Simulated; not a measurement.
The following input was run with an electronic-structure code.

```yaml
crystal:
  lattice:
    - [4.2977998338, 0.0, 0.0]
    - [0.0, 4.2977998338, 0.0]
    - [0.0, 0.0, 12.1560136268]
  atoms:
    - { symbol: I, position: [0.0, 0.0, 0.0] }
    - { symbol: Cu, position: [0.0, 0.5, 0.125] }
    - { symbol: I, position: [0.5, 0.5, 0.25] }
    - { symbol: Cu, position: [0.5, 0.0, 0.375] }
    - { symbol: Cu, position: [0.0, 0.0, 0.5] }
    - { symbol: I, position: [0.0, 0.5, 0.625] }
    - { symbol: Cu, position: [0.5, 0.5, 0.75] }
    - { symbol: I, position: [0.5, 0.0, 0.875] }
basis:
  ecutwfc: 420
kpoints:
  mp_grid: { grid: [6, 6, 3] }
hamiltonian:
  xc: pbe
scf:
  occupations: { method: gaussian, width: 0.05 }
output:
  forces: true
  stress: true
  eigenvalues: true
  populations: true
  write_density: true
  write_potential: true
  elf: true
  volumetric_format: npy
relax:
  adjacent_minimum: "off"
  f_tol: 0.02
  max_steps: 45
  cell: { fix: [a, b, alpha, beta, gamma], stress_tol: 0.1 }
```

Command:
```bash
dft run input.yaml --threads 2 --pin off --max-ram 5120MiB --backend cpu --events-out ev --progress --plain --runs-dir out
```

All numbers below come from DFT PBE, scalar-relativistic, plane waves, PAW.

From the run's log, abridged (final results; tables in files aren't shown):

```
SCF 15 converged in 10 iterations: F = -56551.882598 eV  dr2 = 1.74e-10
SCF converged after 10 iterations
Free energy (F): -56551.882598 eV
Harris-Foulkes:  -56551.882598 eV  (|F-HF|=8.00e-11)
Internal energy: -56551.877525 eV  (E = F + TS)
E sigma→0 (E₀):  -56551.880061 eV
Entropy (-TS):   -0.005073 eV (-0.634 meV/atom)
Fermi energy:    5.566016 eV
--- Per-component energies (eV) ---
  E_band       = -3822.718895
  E_kinetic    = 1953.962851
  E_local      = -41675.942945  (includes V_loc(G=0)·N_el)
  E_nonlocal   = 1237.735102
  E_hartree    = 19583.233989
  E_xc         = -860.604767
  E_vxc        = -963.328048  (∫ρ·V_xc dr)
  E_paw        = -25953.578219  (= ΣΔE_a)
  E_vpaw       = -3541.614845  (= ΣTr[D̂ρ^β])
  E_aug_tail   = 0.001098  (compensation charges beyond the density's cutoff)
  E_ewald      = -10836.684635
  E_smearing   = -0.005073  (= −TS)
--- Forces (eV/Å), atoms counted from 1 ---
  atom   1  I      0.00000000     0.00000000    -0.00069675
  atom   2  Cu     0.00000000     0.00000000     0.00186707
  atom   3  I      0.00000000     0.00000000    -0.00141316
  atom   4  Cu     0.00000000     0.00000000     0.00212294
  atom   5  Cu     0.00000000     0.00000000    -0.00212294
  atom   6  I      0.00000000     0.00000000     0.00141316
  atom   7  Cu     0.00000000     0.00000000    -0.00186707
  atom   8  I      0.00000000     0.00000000     0.00069675
--- Stress (GPa, compression-positive) ---
       -0.045739       0.000000       0.000000
        0.000000       1.238887       0.000000
        0.000000       0.000000      -0.010247
  P = ⅓ Tr σ = 0.3943 GPa (3.943 kbar)
--- Band table (eV; the first three rows and the last of 32) ---
  k-point 0: bands = ["-106.7953", "-106.7905", "-105.7487", "-105.7487", "-64.2666", "-64.2266", "-64.2046", "-64.1996", "-64.1381", "-64.1249", "-63.1727", "-63.1727", "-63.1552", "-63.1552", "-63.1323", "-63.1323", "-40.5493", "-40.5492", "-40.5470", "-40.5470", "-40.5056", "-40.5056", "-40.4833", "-40.4832", "-40.4780", "-40.4780", "-38.7665", "-38.7664", "-38.7621", "-38.7621", "-38.6907", "-38.6907", "-38.6399", "-38.6399", "-38.6307", "-38.6307", "-8.4955", "-8.3491", "-6.5864", "-6.5539", "0.0119", "0.9246", "1.0549", "1.1219", "1.9899", "2.0213", "2.0223", "2.4899", "2.4915", "2.5010", "2.6055", "2.6243", "2.6365", "2.7102", "3.2670", "3.3274", "3.4942", "3.5644", "3.7254", "3.9750" ...
  k-point 1: bands = ["-106.7953", "-106.7905", "-105.7487", "-105.7487", "-64.2666", "-64.2266", "-64.2046", "-64.1996", "-64.1381", "-64.1249", "-63.1727", "-63.1727", "-63.1552", "-63.1552", "-63.1323", "-63.1323", "-40.5493", "-40.5492", "-40.5470", "-40.5470", "-40.5056", "-40.5056", "-40.4833", "-40.4832", "-40.4780", "-40.4780", "-38.7665", "-38.7664", "-38.7621", "-38.7621", "-38.6907", "-38.6907", "-38.6399", "-38.6399", "-38.6307", "-38.6307", "-8.4954", "-8.3492", "-6.5836", "-6.5567", "0.0158", "0.9129", "1.0549", "1.1219", "1.9899", "2.0223", "2.0322", "2.4899", "2.4996", "2.5009", "2.6133", "2.6243", "2.6365", "2.6928", "3.2670", "3.3277", "3.4936", "3.5644", "3.7256", "3.9780" ...
  k-point 2: bands = ["-106.7953", "-106.7905", "-105.7487", "-105.7487", "-64.2666", "-64.2266", "-64.2046", "-64.1996", "-64.1381", "-64.1249", "-63.1727", "-63.1727", "-63.1552", "-63.1552", "-63.1323", "-63.1323", "-40.5492", "-40.5491", "-40.5471", "-40.5471", "-40.5056", "-40.5056", "-40.4833", "-40.4832", "-40.4780", "-40.4780", "-38.7663", "-38.7663", "-38.7622", "-38.7622", "-38.6907", "-38.6907", "-38.6399", "-38.6399", "-38.6307", "-38.6307", "-8.4337", "-8.2971", "-6.5318", "-6.5007", "-0.0069", "0.7978", "0.8003", "0.9987", "1.8988", "2.0463", "2.1204", "2.2708", "2.3059", "2.5661", "2.6307", "2.6688", "2.8339", "2.8722", "3.1876", "3.2729", "3.4627", "3.4873", "3.4948", "3.7672 ...
  k-point 31: bands = ["-106.7929", "-106.7929", "-105.7487", "-105.7487", "-64.2484", "-64.2484", "-64.2022", "-64.2022", "-64.1297", "-64.1297", "-63.1727", "-63.1727", "-63.1552", "-63.1552", "-63.1323", "-63.1323", "-40.5488", "-40.5488", "-40.5474", "-40.5474", "-40.5057", "-40.5057", "-40.4833", "-40.4833", "-40.4774", "-40.4774", "-38.7660", "-38.7660", "-38.7625", "-38.7625", "-38.6909", "-38.6909", "-38.6400", "-38.6400", "-38.6302", "-38.6302", "-8.0182", "-8.0182", "-6.2145", "-6.2145", "-0.0010", "-0.0010", "0.5200", "0.5200", "1.6004", "1.6004", "1.9027", "1.9027", "2.4118", "2.4118", "2.8701", "2.8701", "2.9263", "2.9263", "3.0641", "3.0641", "3.4276", "3.4276", "3.6089", "3.60 ...
--- Relaxed structure (13 steps of the walk, 13 accepted, 2 SCFs on fresh bases) ---
  F+E_penalty+E_count = -56551.88259792 eV   max|allowed force component| = 2.123e-3 eV/Å   (the final SCF, on the basis selected at the relaxed cell)
  cell:  # Å, volume = 266.7356 Å³
    - [4.2977998338, 0.0, 0.0]
    - [0.0, 4.2977998338, 0.0]
    - [0.0, 0.0, 14.44071460]
  atoms:
    - { symbol: I, position: [0.0, 0.0, 0.09016240] }
    - { symbol: Cu, position: [0.0, 0.49999999, 0.17946284] }
    - { symbol: I, position: [0.49999999, 0.49999999, 0.30114817] }
    - { symbol: Cu, position: [0.49999999, 0.0, 0.39001786] }
    - { symbol: Cu, position: [0.0, 0.0, 0.48498213] }
    - { symbol: I, position: [0.0, 0.49999999, 0.57385182] }
    - { symbol: Cu, position: [0.49999999, 0.49999999, 0.69553715] }
    - { symbol: I, position: [0.49999999, 0.0, 0.78483759] }
--- Löwdin populations: 8 sites ---
  site symbol q [e]
     0      I     17.3391
     1     Cu     18.5127
     2      I     17.1593
     3     Cu     18.6529
     4     Cu     18.6529
     5      I     17.1593
     6     Cu     18.5127
     7      I     17.3391
  spilling = 0.004667 (of n_electrons = 144.000000)
```

The relaxation met its thresholds.

The run took 7.5 min on 2 threads of Arm Neoverse V1, on a shared host, peak memory 0.91 GiB.